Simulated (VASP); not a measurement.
# Mg2Ge (Fm-3m) in VASP: notebook, part 2 of 2

VASP 6.6.1.

## (4) Single point, PBEsol

This run uses another cell than the first one, of 21.62 Å³/atom, 1.006 times its volume.

Input file INCAR:

```
PREC     = Accurate       # precision mode
ENCUT    = 520            # plane-wave cutoff, eV
EDIFF    = 1E-6           # SCF threshold, eV
ISMEAR   = 0              # smearing method
SIGMA    = 0.1            # smearing width, eV
LREAL    = F              # projectors in reciprocal space
LASPH    = T              # aspherical terms in the spheres
NELM     = 80             # most SCF steps
ALGO     = Fast           # electronic algorithm
ISIF     = 2              # what is computed and relaxed
LWAVE    = F              # write WAVECAR
LCHARG   = F              # write CHGCAR
GGA      = PS             # functional
NBANDS   = 16             # bands
```

Input file KPOINTS:

```
Automatic mesh
0
Gamma
  6 6 6
```

Input file POSCAR:

```
Mg2Ge
1.0
    0.0000000000      3.1890000000      3.1890000000
    3.1890000000      0.0000000000      3.1890000000
    3.1890000000      3.1890000000      0.0000000000
Mg Ge
2 1
Direct
    0.2500000000      0.2500000000      0.2500000000
    0.7500000000      0.7500000000      0.7500000000
    0.0000000000      0.0000000000      0.0000000000
```

Potentials or basis: VASP PAW PBE potentials, release 64 (Mg, Ge_d).

Launch:

```
> cat potpaw_PBE.64/Mg/POTCAR potpaw_PBE.64/Ge_d/POTCAR > POTCAR
> mpirun -np 1 vasp_std > vasp.out
```

OUTCAR:

```text
PREC = Accurate
   ENCUT = 520
   EDIFF = 1E-6
   ISMEAR = 0
   LREAL = F
   LASPH = T
   NELM = 80
   ISIF = 2
   GGA = PS

 ion  position               nearest neighbor table
   1  0.250  0.250  0.250-   3 2.76   3 2.76   3 2.76   3 2.76   2 3.19   2 3.19   2 3.19   2 3.19
                             2 3.19   2 3.19
   2  0.750  0.750  0.750-   3 2.76   3 2.76   3 2.76   3 2.76   1 3.19   1 3.19   1 3.19   1 3.19
                             1 3.19   1 3.19
   3  0.000  0.000  0.000-   2 2.76   2 2.76   2 2.76   1 2.76   2 2.76   1 2.76   1 2.76   1 2.76

  LATTYP: Found a face centered cubic cell.
 ALAT       =     6.3780000000

  Lattice vectors:

 A1 = (   0.0000000000,   3.1890000000,   3.1890000000)
 A2 = (   3.1890000000,   0.0000000000,   3.1890000000)
 A3 = (   3.1890000000,   3.1890000000,   0.0000000000)

Analysis of symmetry for initial positions (statically):
=====================================================================
 Subroutine PRICEL returns:
 Original cell was already a primitive cell.

 Routine SETGRP: Setting up the symmetry group for a
 face centered cubic supercell.

 Subroutine GETGRP returns: Found 48 space group operations
 (whereof 48 operations were pure point group operations)
 out of a pool of 48 trial point group operations.

The static configuration has the point symmetry O_h .

Analysis of symmetry for dynamics (positions and initial velocities):
=====================================================================
 Subroutine PRICEL returns:
 Original cell was already a primitive cell.

 Routine SETGRP: Setting up the symmetry group for a
 face centered cubic supercell.

 Subroutine GETGRP returns: Found 48 space group operations
 (whereof 48 operations were pure point group operations)
 out of a pool of 48 trial point group operations.

The dynamic configuration has the point symmetry O_h .

 Subroutine INISYM returns: Found 48 space group operations
 (whereof 48 operations are pure point group operations),
 and found     1 'primitive' translations

----------------------------------------------------------------------------------------

                                     Primitive cell

  volume of cell :      64.8625

  direct lattice vectors                    reciprocal lattice vectors
     0.000000000  3.189000000  3.189000000    -0.156788962  0.156788962  0.156788962
     3.189000000  0.000000000  3.189000000     0.156788962 -0.156788962  0.156788962
     3.189000000  3.189000000  0.000000000     0.156788962  0.156788962 -0.156788962

  length of vectors
     4.509927050  4.509927050  4.509927050     0.271566448  0.271566448  0.271566448

  position of ions in fractional coordinates (direct lattice)
     0.250000000  0.250000000  0.250000000
     0.750000000  0.750000000  0.750000000
     0.000000000  0.000000000  0.000000000

  ion indices of the primitive-cell ions
   primitive index   ion index
                 1           1
                 2           2
                 3           3

----------------------------------------------------------------------------------------

 KPOINTS: Automatic mesh

Automatic generation of k-mesh.
 Grid dimensions read from file:
 generate k-points for:    6    6    6

 Generating k-lattice:

  Cartesian coordinates                     Fractional coordinates (reciprocal lattice)
    -0.026131494  0.026131494  0.026131494     0.166666667  0.000000000  0.000000000
     0.026131494 -0.026131494  0.026131494     0.000000000  0.166666667  0.000000000
     0.026131494  0.026131494 -0.026131494     0.000000000  0.000000000  0.166666667

  Length of vectors
     0.045261075  0.045261075  0.045261075

  Shift w.r.t. Gamma in fractional coordinates (k-lattice)
     0.000000000  0.000000000  0.000000000

 Subroutine IBZKPT returns following result:
 ===========================================

 Found     16 irreducible k-points:

 Following reciprocal coordinates:
            Coordinates               Weight
  0.000000  0.000000  0.000000      1.000000
  0.166667  0.000000  0.000000      8.000000
  0.333333  0.000000  0.000000      8.000000
  0.500000  0.000000  0.000000      4.000000
  0.166667  0.166667  0.000000      6.000000
  0.333333  0.166667  0.000000     24.000000
[... 8 lines left out ...]
 -0.333333  0.333333  0.166667     24.000000
 -0.333333  0.500000  0.166667     12.000000
   k-points           NKPTS =     16   k-points in BZ     NKDIM =     16   number of bands    NBANDS=     16
   number of dos      NEDOS =    301   number of ions     NIONS =      3
   total plane-waves  NPLWV =  46656
   dimension x,y,z NGX =    36 NGY =   36 NGZ =   36
   dimension x,y,z NGXF=    72 NGYF=   72 NGZF=   72
   ions per type =               2   1
   NGX,Y,Z   is equivalent  to a cutoff of  13.27, 13.27, 13.27 a.u.
   NGXF,Y,Z  is equivalent  to a cutoff of  26.54, 26.54, 26.54 a.u.
 SYSTEM =  unknown system
   PREC   = accura    normal or accurate (medium, high low for compatibility)
   ISTART =      0    job   : 0-new  1-cont  2-samecut
   ICHARG =      2    charge: 1-file 2-atom 10-const
   ISPIN  =      1    spin polarized calculation?
   LNONCOLLINEAR =      F non collinear calculations
   LSORBIT =      F    spin-orbit coupling
   LASPH  =      T    aspherical Exc in radial PAW
   ENCUT  =  520.0 eV  38.22 Ry    6.18 a.u.   8.39  8.39  8.39*2*pi/ulx,y,z
   NELM   =     80;   NELMIN=  2; NELMDL= -5     # of ELM steps
   EDIFF  = 0.1E-05   stopping-criterion for ELM
   LREAL  =      F    real-space projection
   EDIFFG = 0.1E-04   stopping-criterion for IOM
   NSW    =      0    number of steps for IOM
   IBRION =     -1    ionic relax: 0-MD 1-quasi-New 2-CG
   NFREE  =      0    steps in history (QN), initial steepest desc. (CG)
   ISIF   =      2    stress and relaxation
   ISYM   =      2    0-nonsym 1-usesym 2-fastsym
   POTIM  = 0.5000    time-step for ionic-motion
   TEBEG  =    0.0;   TEEND  =   0.0 temperature during run
   PSTRESS=    0.0 pullay stress
   NELECT =      18.0000    total number of electrons
   NUPDOWN=      -1.0000    fix difference up-down
   EMIN   =  10.00;   EMAX   =-10.00  energy-range for DOS
   EFERMI =   0.00;   METHOD = LEGACY
   ISMEAR =     0;   SIGMA  =   0.10  broadening in eV -4-tet -1-fermi 0-gaus
   EFERMI_NEDOS =   21; number of points for ismear=-14 and -15
   IALGO  =     68    algorithm
   IMIX   =      4    mixing-type and parameters
     AMIX     =   0.40;   BMIX     =  1.00
     AMIX_MAG =   1.60;   BMIX_MAG =  1.00
  volume/ion in A,a.u.               =      21.62       145.90
  Fermi-wavevector in a.u.,A,eV,Ry     =   1.067828  2.017902 15.514122  1.140256
  Thomas-Fermi vector in A             =   2.203456
   LORBIT       =      0    0 simple, 1 ext, 2 COOP (PROOUT), +10 PAW based schemes
   GGA     = PS    functional components
   LHFCALC =     F    Hartree Fock is set to
   AEXX    =    0.0000 exact exchange contribution
   IVDW    =     0    specifies the selected vdW correction
   LEPSILON=     F    determine dielectric tensor
   LRPA    =     F    only Hartree local field effects (RPA)
 non-spin polarized calculation
 RMM-DIIS sequential band-by-band and
 Gauss-broadening in eV      SIGMA  =   0.10
  energy-cutoff  :      520.00
  volume of cell :       64.86
 maximum number of plane-waves:      1807
 NGX is ok and might be reduce to    36
   NGX = 17   NGY = 17   NGZ = 17

 number of electron      18.0000009 magnetization

 Free energy of the ion-electron system (eV)
  ---------------------------------------------------
  ext. energy  EPLUGINS =         0.00000000
  ---------------------------------------------------
  free energy    TOTEN  =        -9.21974411 eV

  energy without entropy =       -9.21841005  energy(sigma->0) =       -9.21907708

 E-fermi :   3.5017     XC(G=0):  -9.1938

 val. band max:        3.4614530349   @ k =   0.0000   0.0000   0.0000
 cond. band min:       3.5418811690   @ k =   0.5000   0.5000   0.0000
 fundamental gap:      0.0804281341
 Fermi energy:         3.5016771677

 k-point     1 :       0.0000    0.0000    0.0000
  band No.  band energies     occupation
      1     -20.1683      2.00000
      2     -20.1682      2.00000
      3     -20.1682      2.00000
      4     -20.1497      2.00000
      5     -20.1497      2.00000
      6      -6.3046      2.00000
[... 281 lines left out ...]
      3     -20.1659      2.00000
      4     -20.1501      2.00000
      5     -20.1488      2.00000
      6      -4.5849      2.00000
[... 8 lines left out ...]
     15      12.1608      0.00000
     16      12.9803      0.00000

------------------------ aborting loop because EDIFF is reached ----------------------------------------

  FORCE on cell =-STRESS in cart. coord.  units (eV):
  Direction    XX          YY          ZZ          XY          YZ          ZX
  --------------------------------------------------------------------------------------
  -------------------------------------------------------------------------------------
  Total       -0.2345502     -0.2345502     -0.2345502     -0.0000000     -0.0000000      0.0000000
  in kB       -5.7936575     -5.7936575     -5.7936575     -0.0000000     -0.0000000      0.0000000
  external PRESSURE =      -5.7936575 kB  Pullay stress =       0.0000000 kB

 VOLUME and BASIS-vectors are now :
 -----------------------------------------------------------------------------
  energy-cutoff  :      520.00
  volume of cell :       64.86
      direct lattice vectors                 reciprocal lattice vectors
     0.000000000  3.189000000  3.189000000    -0.156788962  0.156788962  0.156788962
     3.189000000  0.000000000  3.189000000     0.156788962 -0.156788962  0.156788962
     3.189000000  3.189000000  0.000000000     0.156788962  0.156788962 -0.156788962

 POSITION                                       TOTAL-FORCE (eV/Angst)
 -----------------------------------------------------------------------------------
      1.59450      1.59450      1.59450        -0.000000     -0.000000     -0.000000
      4.78350      4.78350      4.78350         0.000000      0.000000      0.000000
      0.00000      0.00000      0.00000         0.000000      0.000000     -0.000000
 -----------------------------------------------------------------------------------
    total drift:                               -0.000000      0.000000      0.000000

  FREE ENERGIE OF THE ION-ELECTRON SYSTEM (eV)
  ---------------------------------------------------
  free  energy   TOTEN  =        -9.2197441121 eV

  energy  without entropy=       -9.2184100473  energy(sigma->0) =       -9.21907708
```

It took 15 s on 1 thread of Intel Xeon Platinum 8488C (Sapphire Rapids), shared host; peak memory 0.2 GiB.

What came out:

- Free energy: -9.2197 eV
- Pressure: -0.6 GPa
- Band gap on the k mesh: 0.08 eV, indirect (least direct gap 1.00 eV)

Caveat: the PAW data sets were made with another functional, which shifts forces and pressure a little.

## (5) Overview

| task | cell | k mesh | cutoff (eV) | smearing | gap on the mesh (eV) | pressure (GPa) |
| --- | --- | --- | --- | --- | --- | --- |
| single point | Fm-3m, 21.48 Å³/atom | 10 × 10 × 10 | 520 | gaussian 0.01 eV | 0.08 | -0.1 |
| relaxation of cell and atoms | relaxed | 10 × 10 × 10 | 600 | gaussian 0.01 eV | 0.08 | 0.0 |
| single point | Fm-3m, 21.62 Å³/atom | 6 × 6 × 6 | 520 | gaussian 0.1 eV | 0.08 | -0.6 |

Alike in all rows: level PBEsol; potentials or basis VASP PAW PBE potentials, release 64 (Mg, Ge_d); no spin polarisation.

Caveats: the PAW data sets were made with another functional, which shifts forces and pressure a little.

Total energies depend on the potentials used, so only differences within one code and one set of settings carry meaning.
